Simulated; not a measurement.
# GdNiGe2 (Cmcm): the equilibrium volume, part 2 of 2

Aim: the volume at which the pressure of GdNiGe2 (Cmcm) vanishes.

DFT PBE, scalar-relativistic, plane waves, PAW. Earlier steps stand in the parts before.

### 3 Full relaxation

The input, input.yaml:

```yaml
crystal:
  lattice:
    - [2.1362282692, -8.3740246478, 0.0]
    - [2.1362282692, 8.3740246478, 0.0]
    - [0.0, 0.0, 4.2205616365]
  atoms:
    - { symbol: Ge, position: [0.7500197873, 0.2499802127, 0.75] }
    - { symbol: Ge, position: [0.2499802127, 0.7500197873, 0.25] }
    - { symbol: Ge, position: [0.957098884, 0.042901116, 0.25] }
    - { symbol: Ge, position: [0.042901116, 0.957098884, 0.75] }
    - { symbol: Gd, position: [0.3912422321, 0.6087577679, 0.75], spin: 7.65 }
    - { symbol: Gd, position: [0.6087577679, 0.3912422321, 0.25], spin: 7.65 }
    - { symbol: Ni, position: [0.8176737189, 0.1823262811, 0.25] }
    - { symbol: Ni, position: [0.1823262811, 0.8176737189, 0.75] }
basis:
  ecutwfc: 420
kpoints:
  mp_grid: { grid: [8, 8, 8] }
hamiltonian:
  xc: pbe
scf:
  occupations: { method: gaussian, width: 0.05 }
  lower_state_search: "off"
output:
  forces: true
  stress: true
  eigenvalues: true
  populations: true
  hubbard: { sites: [{ species: Gd, l: f }] }
magnetization:
  spin_polarized: true
relax:
  adjacent_minimum: "off"
  f_tol: 0.01
  max_steps: 50
  cell: { stress_tol: 0.1 }
```

On the command line:

```console
$ dft run input.yaml --threads 8 --pin off --max-ram 14336MiB --backend cpu --events-out ev --progress --plain --runs-dir out
```

The log of the run:

```text
Warning: RAYON_NUM_THREADS=8 ignored (pool sized by the plan → 8); use --threads N
basis.fft_grid_basis auto: the FFT boxes are laid along the combinations [[1, 1, 0], [0, 1, 0], [0, 0, 1]] of the cell's own vectors, 4.272, 8.642 and 4.221 Å long. The dense box has 30×60×30 points. Along the cell's own vectors, as sized, it would have 60×60×30, 2.00 times as many. Of the 8 symmetry operations that the crystal satisfies within crystal.symmetry.tolerance (time reversal apart; of a slab, those that keep its plane) the dense box along the cell's own vectors carries 8, and the one as laid loses 4 of those. basis.fft_grid_basis: typed keeps the cell's own vectors: state it where this run's energies or levels are differenced outside the engine with another run's, or held beside a run that keeps those vectors.
Gd: projections on atomic orbitals take those of the free atom [Kr 4d10] 4f7 5s2 5p6 5d1 6s2, of charge +0.00 (hamiltonian.pseudopotentials.projection_atoms); the dataset's partial waves leave at most 2.5e-4 of an orbital's norm unspanned inside its sphere
Engine: dft, aarch64-unknown-linux-gnu
Pseudopotentials: kind: paw
Pseudopotential: Ge, paw, valence charge 14, recommended cutoff 420 eV (normal), Ge.paw
Pseudopotential: Gd, paw, valence charge 18, recommended cutoff 420 eV (normal), Gd.paw
Pseudopotential: Ni, paw, valence charge 18, recommended cutoff 420 eV (normal), Ni.paw
Functional definition: PBE
  parameter kappa = 0.804
  parameter beta = 0.06672455060314922
  exchange = pbe_x(kappa = kappa, mu = beta*pi^2/3)
  correlation = pbe_c(beta = beta)
Crystal: 8 atoms, lattice volume = 151.002 Å³
Basis set: ecut = 420 eV, 2923 PW (Γ), FFT grids on a1+a2, a2, a3, exchange–correlation on 60×120×60 points (8 copies of the dense FFT grid, shifted against one another)
Bands: 86, of which v1, the nominal top of the filled ones, is band 64 counted from 1 (63 counted from 0)
Symmetry: 8 space group operations
Space group: Cmcm (ITA 63), of the structure as read, at distance tolerance 5.3e-5 Å
Magnetic group: BNS 63.457 (UNI 555), of the structure as read, at distance tolerance 5.3e-5 Å
k-points: 105 of 512
Non-local potential: Ge, projectors of the file, l = 0: 2, l = 1: 2, l = 2: 3, l = 3: 1
Non-local potential: Gd, projectors of the file, l = 0: 3, l = 1: 2, l = 2: 2, l = 3: 3
Non-local potential: Ni, projectors of the file, l = 0: 3, l = 1: 2, l = 2: 3, l = 3: 1
PAW form: soft (Blöchl's): semilocal exchange-correlation on the pseudo side does not see the compensation charge
PAW one-centre angular grid: Ge, 590 points (default); XC on 64 Gauss nodes
PAW one-centre angular grid: Gd, 590 points (default); XC on 64 Gauss nodes
PAW one-centre angular grid: Ni, 590 points (default); XC on 64 Gauss nodes
Initial density: superposition of atomic densities (chi_scale 0.1, normalization cell, long waves kept (reshape's long-wave potential 0.17 eV rms))
Starting moments: Σ|m| = 15.3 μB on 2 of 8 sites
Initial wavefunctions: pseudopotential atomic-orbital guess
Functional: x = pbe(κ = 0.804, μ = 0.2195149727645171), c = pbe(β = 0.06672455060314922)
SCF iter   1: F=—  HF=-47525.347608 eV  |F-HF|=—  |Δ(HF+E_count)|=         —  Δρ=1.51e-1 (↑1.51e-1 ↓9.37e-2)  dr2=2.76e1  dr2_m=1.77e1  M=12.689 μB ∫|m|=12.880 μB  β_m=0.19  ethr=3.10e-3  ⟨swp⟩=5.9  Hψ=59366  notcnv=0  defer=11
Mixer restart at iter 1: flushing history
preconditioner: auto → Kerker (q_TF=auto, 2.654 Å⁻¹)  [metal: Δε(μ)=0.001 eV  Ē_g=14.726 eV  σ=0.050 eV  W_gap=0.01  n_scr=44 (ndim 8)  ℏωp=31.4 eV  f_vac=0.000  D(μ)=34.70/eV (n_scr^D=684)]
spin=Collinear: Kerker preconditioning applied to the charge; magnetization (m = ρ↑ − ρ↓) channel mixes plain (no charge-response kernel on spin).
SCF iter   2: F=—  HF=-47527.231259 eV  |F-HF|=—  |Δ(HF+E_count)|=    1.88e0  Δρ=1.67e-1 (↑1.15e-1 ↓1.67e-1)  dr2=8.85e0  dr2_m=2.62e1  M=14.613 μB ∫|m|=15.008 μB  β_m=0.40  ethr=3.10e-3  ⟨swp⟩=3.5  Hψ=33146  notcnv=0  defer=1994
Mixer restart at iter 2: flushing history
SCF iter   3: F=—  HF=-47525.756690 eV  |F-HF|=—  |Δ(HF+E_count)|=    1.47e0  Δρ=1.06e-1 (↑6.98e-2 ↓1.06e-1)  dr2=3.77e0  dr2_m=1.03e1  M=14.408 μB ∫|m|=14.807 μB  β_m=0.82  ethr=3.10e-3  ⟨swp⟩=2.6  Hψ=35702  notcnv=0  defer=1987
Mixer restart at iter 3: flushing history
SCF iter   4: F=—  HF=-47524.086252 eV  |F-HF|=—  |Δ(HF+E_count)|=    1.67e0  Δρ=1.95e-2 (↑1.71e-2 ↓1.95e-2)  dr2=2.32e0  dr2_m=1.75e-1  M=13.686 μB ∫|m|=14.021 μB  β_m=0.30  ethr=2.94e-3  ⟨swp⟩=2.5  Hψ=33787  notcnv=0  defer=2099
SCF iter   5: F=—  HF=-47527.010222 eV  |F-HF|=—  |Δ(HF+E_count)|=    2.92e0  Δρ=3.21e-2 (↑1.56e-2 ↓3.21e-2)  dr2=2.18e0  dr2_m=4.25e-1  M=14.136 μB ∫|m|=14.465 μB  β_m=1.00  ethr=1.81e-3  ⟨swp⟩=2.5  Hψ=28987  notcnv=0  defer=2150
SCF iter   6: F=—  HF=-47527.660131 eV  |F-HF|=—  |Δ(HF+E_count)|=   6.50e-1  Δρ=9.01e-3 (↑6.57e-3 ↓9.01e-3)  dr2=4.45e-1  dr2_m=3.09e-3  M=14.074 μB ∫|m|=14.373 μB  β_m=0.30  ethr=1.71e-3  ⟨swp⟩=2.2  Hψ=24073  notcnv=0  defer=2147
SCF iter   7: F=—  HF=-47528.617575 eV  |F-HF|=—  |Δ(HF+E_count)|=   9.57e-1  Δρ=6.49e-3 (↑5.27e-3 ↓6.49e-3)  dr2=3.05e-1  dr2_m=1.56e-3  M=14.071 μB ∫|m|=14.357 μB  β_m=0.30  ethr=3.47e-4  ⟨swp⟩=2.1  Hψ=30987  notcnv=0  defer=2142
Mixer restart at iter 7: flushing history
spin-set hold released at iteration 7 (site moments contracting): the magnetisation degrees of freedom join the quasi-Newton model from the next iteration; the mixer history was flushed
SCF iter   8: F=—  HF=-47529.079518 eV  |F-HF|=—  |Δ(HF+E_count)|=   4.62e-1  Δρ=4.13e-3 (↑4.13e-3 ↓4.02e-3)  dr2=1.00e-1  dr2_m=1.65e-3  M=14.006 μB ∫|m|=14.283 μB  β_m=0.60  ethr=2.38e-4  ⟨swp⟩=2.2  Hψ=26936  notcnv=0  defer=2142
SCF iter   9: F=—  HF=-47530.001622 eV  |F-HF|=—  |Δ(HF+E_count)|=   9.22e-1  Δρ=3.09e-2 (↑2.98e-2 ↓3.09e-2)  dr2=4.33e0  dr2_m=1.09e-2  M=14.136 μB ∫|m|=14.388 μB  β_m=0.42  ethr=7.82e-5  ⟨swp⟩=3.7  Hψ=40040  notcnv=0  defer=2151  recentre
SCF iter  10: F=—  HF=-47529.545376 eV  |F-HF|=—  |Δ(HF+E_count)|=   4.56e-1  Δρ=3.88e-3 (↑2.92e-3 ↓3.88e-3)  dr2=6.62e-2  dr2_m=8.04e-4  M=14.054 μB ∫|m|=14.319 μB  β_m=0.35  ethr=7.82e-5  ⟨swp⟩=3.0  Hψ=39229  notcnv=0  defer=2141
SCF iter  11: F=—  HF=-47529.536411 eV  |F-HF|=—  |Δ(HF+E_count)|=   8.96e-3  Δρ=1.10e-3 (↑8.53e-4 ↓1.10e-3)  dr2=1.11e-2  dr2_m=1.52e-4  M=14.035 μB ∫|m|=14.293 μB  β_m=0.66  ethr=5.17e-5  ⟨swp⟩=2.1  Hψ=25035  notcnv=0  defer=2144
SCF iter  12: F=—  HF=-47529.534686 eV  |F-HF|=—  |Δ(HF+E_count)|=   1.72e-3  Δρ=1.72e-3 (↑7.92e-4 ↓1.72e-3)  dr2=8.48e-3  dr2_m=7.97e-4  M=14.010 μB ∫|m|=14.263 μB  β_m=0.83  ethr=8.67e-6  ⟨swp⟩=2.0  Hψ=26583  notcnv=0  defer=2144
SCF iter  13: F=—  HF=-47529.535038 eV  |F-HF|=—  |Δ(HF+E_count)|=   3.52e-4  Δρ=1.35e-3 (↑8.16e-4 ↓1.35e-3)  dr2=6.87e-3  dr2_m=2.40e-4  M=14.007 μB ∫|m|=14.260 μB  β_m=0.92  ethr=6.63e-6  ⟨swp⟩=1.5  Hψ=17361  notcnv=0  defer=2144
SCF iter  14: F=—  HF=-47529.534606 eV  |F-HF|=—  |Δ(HF+E_count)|=   4.32e-4  Δρ=1.50e-4 (↑9.32e-5 ↓1.50e-4)  dr2=1.14e-4  dr2_m=1.06e-5  M=14.017 μB ∫|m|=14.269 μB  β_m=0.81  ethr=5.36e-6  ⟨swp⟩=2.1  Hψ=20395  notcnv=0  defer=2144
SCF iter  15: F=—  HF=-47529.534579 eV  |F-HF|=—  |Δ(HF+E_count)|=   2.76e-5  Δρ=1.85e-4 (↑7.13e-5 ↓1.85e-4)  dr2=8.51e-5  dr2_m=1.11e-5  M=14.019 μB ∫|m|=14.270 μB  β_m=0.87  ethr=8.93e-8  ⟨swp⟩=2.0  Hψ=27091  notcnv=0  defer=2144
SCF iter  16: F=—  HF=-47529.534568 eV  |F-HF|=—  |Δ(HF+E_count)|=   1.05e-5  Δρ=8.30e-5 (↑6.17e-5 ↓8.30e-5)  dr2=3.53e-5  dr2_m=1.30e-6  M=14.017 μB ∫|m|=14.269 μB  β_m=0.86  ethr=6.65e-8  ⟨swp⟩=2.1  Hψ=28538  notcnv=0  defer=2144
SCF iter  17: F=—  HF=-47529.534568 eV  |F-HF|=—  |Δ(HF+E_count)|=   2.70e-7  Δρ=7.61e-5 (↑6.79e-5 ↓7.61e-5)  dr2=2.87e-5  dr2_m=3.28e-7  M=14.017 μB ∫|m|=14.269 μB  β_m=0.67  ethr=2.76e-8  ⟨swp⟩=1.0  Hψ=15922  notcnv=0  defer=2144
SCF iter  18: F=—  HF=-47529.534566 eV  |F-HF|=—  |Δ(HF+E_count)|=   2.02e-6  Δρ=1.23e-5 (↑1.23e-5 ↓1.15e-5)  dr2=8.70e-7  dr2_m=3.14e-8  M=14.018 μB ∫|m|=14.269 μB  β_m=0.73  ethr=2.24e-8  ⟨swp⟩=1.7  Hψ=16807  notcnv=0  defer=2144
SCF iter  19: F=—  HF=-47529.534566 eV  |F-HF|=—  |Δ(HF+E_count)|=   4.70e-8  Δρ=6.77e-6 (↑5.14e-6 ↓6.77e-6)  dr2=1.68e-7  dr2_m=1.76e-9  M=14.018 μB ∫|m|=14.269 μB  β_m=0.74  ethr=6.80e-10  ⟨swp⟩=2.0  Hψ=22287  notcnv=0  defer=2144
iter 20 did not close the SCF: its close was put off until two iterations running show no level that it waits for move by more than its bar (scf_convergence_deferred on its scf_iter line)
SCF iter  20: F=-47529.534566 eV  HF=-47529.534566 eV  |F-HF|=1.51e-8  |Δ(HF+E_count)|=   7.73e-9  Δρ=1.92e-6 (↑1.10e-6 ↓1.92e-6)  dr2=1.66e-8  dr2_m=4.36e-10  M=14.018 μB ∫|m|=14.269 μB  β_m=0.79  ethr=7.81e-11  ⟨swp⟩=10.9  Hψ=78974  notcnv=0
iter 21 did not close the SCF: its close was put off until two iterations running show no level that it waits for move by more than its bar (scf_convergence_deferred on its scf_iter line)
SCF iter  21: F=-47529.534566 eV  HF=-47529.534566 eV  |F-HF|=1.09e-9  |Δ(HF+E_count)|=   4.07e-9  Δρ=3.99e-7 (↑3.99e-7 ↓3.59e-7)  dr2=1.28e-9  dr2_m=4.80e-11  M=14.018 μB ∫|m|=14.269 μB  β_m=0.76  ethr=1.30e-11  ⟨swp⟩=1.6  Hψ=46909  notcnv=0
SCF iter  22: F=-47529.534566 eV  HF=-47529.534566 eV  |F-HF|=3.56e-9  |Δ(HF+E_count)|=  4.07e-10  Δρ=9.88e-7 (↑9.36e-7 ↓9.88e-7)  dr2=3.71e-9  dr2_m=1.62e-10  M=14.018 μB ∫|m|=14.269 μB  ethr=1.00e-12  ⟨swp⟩=1.0  Hψ=47968  notcnv=0
SCF 1 converged in 22 iterations: F = -47529.534566 eV  dr2 = 3.71e-9
relax step   1: F+E_penalty+E_count = -47529.53456605 eV  Δ(F+E_penalty+E_count) = +0.000e0 eV  max|allowed force component| = 1.873e-1 eV/Å  Δτ_max = 0.0000 Å  P = -2.529 GPa  Ω = 151.002 Å³  (22 SCF iters, dr2 threshold 1.00e-7 eV, accepted)
[... 23 lines left out ...]
relax step   2: F+E_penalty+E_count = -47529.58781835 eV  Δ(F+E_penalty+E_count) = -5.325e-2 eV  max|allowed force component| = 9.651e-2 eV/Å  Δτ_max = 0.0330 Å  P = +0.215 GPa  Ω = 146.177 Å³  energy of the carried Pulay correction = +1.252e-3 eV  (12 SCF iters, dr2 threshold 8.00e-7 eV, accepted)
[... 14 lines left out ...]
relax step   3: F+E_penalty+E_count = -47529.58977529 eV  Δ(F+E_penalty+E_count) = -1.957e-3 eV  max|allowed force component| = 5.237e-2 eV/Å  Δτ_max = 0.0109 Å  P = +0.132 GPa  Ω = 146.177 Å³  energy of the carried Pulay correction = +1.252e-3 eV  (9 SCF iters, dr2 threshold 5.82e-7 eV, accepted)
[... 15 lines left out ...]
relax step   4: F+E_penalty+E_count = -47529.59039785 eV  Δ(F+E_penalty+E_count) = -6.226e-4 eV  max|allowed force component| = 8.569e-3 eV/Å  Δτ_max = 0.0067 Å  P = +0.006 GPa  Ω = 146.332 Å³  energy of the carried Pulay correction = +1.211e-3 eV  (9 SCF iters, dr2 threshold 1.71e-7 eV, accepted)
[... 13 lines left out ...]
relax step   5: F+E_penalty+E_count = -47529.58916331 eV  Δ(F+E_penalty+E_count) = +1.235e-3 eV  max|allowed force component| = 8.710e-3 eV/Å  Δτ_max = 0.0000 Å  P = +0.009 GPa  Ω = 146.332 Å³  stress off target by 5.12e-2 GPa  SCF on the basis re-selected at this cell (its energy is not comparable with the rows above)  (8 SCF iters)
basis re-selected at this cell: Δ(F+E_penalty+E_count) = +1.235e-3 eV, ΔP = +0.003 GPa vs the last step (what re-selecting the basis moved, of the pressure what is left beyond the Pulay correction that the steps carried, after the strain that the cell walked since its last selection, with what the two solves' SCF thresholds leave and, on support functions, any second-order correction that the steps lacked; it is no measure of the basis error at this ecutwfc). This SCF's stress stands 5.12e-2 GPa from its target on what of the cell is left free (relax.cell.stress_tol is 1.00e-1 GPa) and its largest allowed force component is 8.71e-3 eV/Å (relax.f_tol is 1.00e-2 eV/Å): within both
SCF converged after 8 iterations
Magnetization: 14.0173 μB (71.0086 up, 56.9914 down)
Absolute magnetization: 14.2699 μB (∫|ρ↑−ρ↓|, with the PAW one-centre terms)
Spin contamination: 0.1025 ħ² per cell (⟨S²⟩ above its minimum at these occupations)
Per-site moments (μB) at R_I (Å): [(-0.01400301594664714, 0.989211418534687), (-0.014003015946647088, 0.989211418534687), (-0.013929319933659137, 0.9531941576069547), (-0.013929319933659381, 0.9531941576069547), (6.953560969615483, 1.3010188682067962), (6.953560969615488, 1.3010188682067962), (0.012623307777945738, 0.9531941576069547), (0.01262330777794619, 0.9531941576069547)]
Free energy (F): -47529.589163 eV
Harris-Foulkes:  -47529.589163 eV  (|F-HF|=2.26e-10)
Internal energy: -47529.585261 eV  (E = F + TS)
E sigma→0 (E₀):  -47529.587212 eV
Entropy (-TS):   -0.003903 eV (-0.488 meV/atom)
Fermi energy:    14.099045 eV
--- Per-component energies (eV) ---
  E_band       = -995.261605
  E_kinetic    = 1822.911458
  E_local      = -21898.024781  (includes V_loc(G=0)·N_el)
  E_nonlocal   = 3528.820334
  E_hartree    = 9529.686271
  E_xc         = -942.527364
  E_vxc        = -988.847523  (∫ρ·V_xc dr)
  E_paw        = -24243.511837  (= ΣΔE_a)
  E_vpaw       = -2519.496238  (= ΣTr[D̂ρ^β])
  E_aug_tail   = 0.002483  (compensation charges beyond the density's cutoff)
  E_ewald      = -15326.941824
  E_smearing   = -0.003903  (= −TS)
  E_closure    = -0.000000  (closes the sum)
  Σ components = -47529.589163   (vs F -47529.589163, Δ=0.00e0)
--- Forces (eV/Å), atoms counted from 1 ---
  atom   1  Ge     0.00000000     0.00096698     0.00000000
  atom   2  Ge     0.00000000    -0.00096698    -0.00000000
  atom   3  Ge     0.00000000    -0.00844785    -0.00000000
  atom   4  Ge     0.00000000     0.00844785     0.00000000
  atom   5  Gd     0.00000000    -0.00361077    -0.00000000
  atom   6  Gd     0.00000000     0.00361077     0.00000000
  atom   7  Ni     0.00000000    -0.00870980    -0.00000000
  atom   8  Ni     0.00000000     0.00870980     0.00000000
  max |Σ_I F_I| component: 0.00e0 eV/Å
--- Stress (GPa, compression-positive) ---
        0.051181       0.000000      -0.000000
        0.000000      -0.032934      -0.000000
       -0.000000      -0.000000       0.008927
  P = ⅓ Tr σ = 0.0091 GPa (0.091 kbar)
--- Band table (eV; the first three rows and the last of 210) ---
  k-point 0 ↑: bands = ["-89.2308", "-89.2307", "-49.6418", "-49.6413", "-49.6410", "-49.6407", "-49.6372", "-49.6369", "-30.9443", "-30.9415", "-10.4161", "-10.4000", "-10.3483", "-10.3166", "-10.3130", "-10.3116", "-10.2904", "-10.2870", "-10.2780", "-10.2748", "-10.2729", "-10.2633", "-10.2503", "-10.2264", "-10.1851", "-10.1687", "-10.1640", "-10.1583", "-10.1341", "-10.1276", "-8.4875", "-8.3915", "-8.3562", "-8.3414", "-8.3146", "-8.2905", "2.2874", "3.5189", "6.5576", "7.6672", "9.4062", "9.4848", "9.4884", "9.5524", "9.5613", "9.5720", "9.5897", "9.5975", "9.6063", "9.6129", "9.6178", "9.6217", "9.6332", "9.6343", "9.8874", "9.9667", "10.0495", "10.7912", "11.2684", "11.6418", "11.7752", "11.8747", "11.9052", "12.0995", "12.1335", "12.5998", "12.8194", "13.0330", "13.1683", "13.8085", "14.0276", "14.1034", "15.5110", "16.1007", "16.5060", "16.6522", "16.6937", "16.7141", "16.8053", "16.8097", "17.1455", "18.3388", "18.4158", "18.5275", "18.8425", "19.0031"]
[... 3 lines left out ...]
--- Relaxed structure (4 steps of the walk, 4 accepted, 1 SCFs on fresh bases) ---
  F+E_penalty+E_count = -47529.58916331 eV   max|allowed force component| = 8.710e-3 eV/Å   (the final SCF, on the basis selected at the relaxed cell)
  cell:  # Å, volume = 146.3318 Å³
    - [2.0810348277029598, -8.400946267941082, 0.0]
    - [2.0810348277029598, 8.400946267941082, 0.0]
    - [0.0, 0.0, 4.18505403854332]
  atoms:
    - { symbol: Ge, position: [0.7505004964854631, 0.24949950351453676, 0.75] }
    - { symbol: Ge, position: [0.24949950351453676, 0.7505004964854631, 0.24999999999999997] }
    - { symbol: Ge, position: [0.9579559144475853, 0.04204408555241457, 0.24999999999999997] }
    - { symbol: Ge, position: [0.04204408555241457, 0.9579559144475853, 0.75] }
    - { symbol: Gd, position: [0.39172733633831686, 0.608272663661683, 0.75] }
    - { symbol: Gd, position: [0.608272663661683, 0.39172733633831686, 0.24999999999999997] }
    - { symbol: Ni, position: [0.8204253529066217, 0.17957464709337817, 0.24999999999999997] }
    - { symbol: Ni, position: [0.17957464709337817, 0.8204253529066217, 0.75] }
--- Löwdin populations: 8 sites ---
  site symbol       q [e]    m [muB]
     0     Ge     14.3192    -0.0322
     1     Ge     14.3192    -0.0322
     2     Ge     14.2762    -0.0375
     3     Ge     14.2762    -0.0375
     4     Gd     17.7023     7.0738
     5     Gd     17.7023     7.0738
     6     Ni     17.4747     0.0108
     7     Ni     17.4747     0.0108
  spilling = 0.003555 (of n_electrons = 128.000000)
--- Occupation matrices: 2 shells (Löwdin-built; ε = 2.00e-2, provisional) ---
  Gd4 f_4F: site group C2v (mm2)
  Gd4 f_4F up     Tr n = 6.9937  λ = 0.999 0.999 0.999 0.999 0.999 0.999 0.999  [7× z3 0.14 A1(0.29)]
  Gd4 f_4F dn     Tr n = 0.1548  λ = 0.007 0.010 0.019 0.025 0.026 0.028 0.039  [7× z3 0.14 A1(0.29)]
  Gd5 f_4F: site group C2v (mm2)
  Gd5 f_4F up     Tr n = 6.9937  λ = 0.999 0.999 0.999 0.999 0.999 0.999 0.999  [7× z3 0.14 A1(0.29)]
  Gd5 f_4F dn     Tr n = 0.1548  λ = 0.007 0.010 0.019 0.025 0.026 0.028 0.039  [7× z3 0.14 A1(0.29)]
  Tr n, λ and their labels are of the run-group-symmetrised matrices; stabiliser: 8 of 16 elements of G0×{1,Θ} (closed), max defect 3.6e-15 at τ = 4.2e-3
```

Run time: 3 min. Hardware: 8 threads of Arm Neoverse V2, shared host; peak memory 2.1 GiB.

The steps of the relaxation:

| step | energy from step 1 (meV/atom) | largest force component (eV/Å) | pressure (GPa) | volume (Å³/atom) |
| --- | --- | --- | --- | --- |
| 1 | 0.0 | 0.187 | -2.53 | 18.875 |
| 2 | -6.7 | 0.097 | 0.22 | 18.272 |
| 3 | -6.9 | 0.052 | 0.13 | 18.272 |
| 4 | -7.0 | 0.009 | 0.01 | 18.291 |
| 5 | -6.8 | 0.009 | 0.01 | 18.291 |

Step 1 is the start. Step 5 repeats the geometry before it on a plane-wave basis chosen anew for the final cell, which shifts the energy by +0.2 meV/atom.

Read off: volume 18.291 Å³/atom, pressure 0.01 GPa, no gap, spin moments in the atoms' spheres Gd 6.95 μB.

### 4 The cell, before and after

The cell before and after:

| cell as typed | before | after | change |
| --- | --- | --- | --- |
| a (Å) | 8.642 | 8.655 | +0.1 % |
| b (Å) | 8.642 | 8.655 | +0.1 % |
| c (Å) | 4.221 | 4.185 | -0.8 % |
| γ (°) | 151.38 | 152.17 | +0.80° |
| volume (Å³/atom) | 18.875 | 18.291 | -3.1 % |
| shortest distance (Å) | 2.335 | 2.311 | -1.0 % |
| space group | Cmcm | Cmcm | same |

### 5 What came out

What follows sums up all 2 parts. Changes of volume or cell count from the first structure of part 1.

| quantity | value |
| --- | --- |
| volume | 18.291 Å³/atom |
| pressure | 0.01 GPa |
| conventional cell | a = 4.162 Å, b = 16.802 Å, c = 4.185 Å, α = 90.00°, β = 90.00°, γ = 90.00° |
| gap on the mesh | none (metal) |
| spin moments in spheres | Gd 6.95 μB |

In words: From the first run shown, the volume went from 18.88 to 18.29 Å³/atom (-3.1 %) in 2 runs, where the pressure is zero within 0.01 GPa. No U acts on the 4f shell, so its levels can lie too near the Fermi level. Spin–orbit coupling is left out, though the cell holds Gd; it splits the 4f levels.
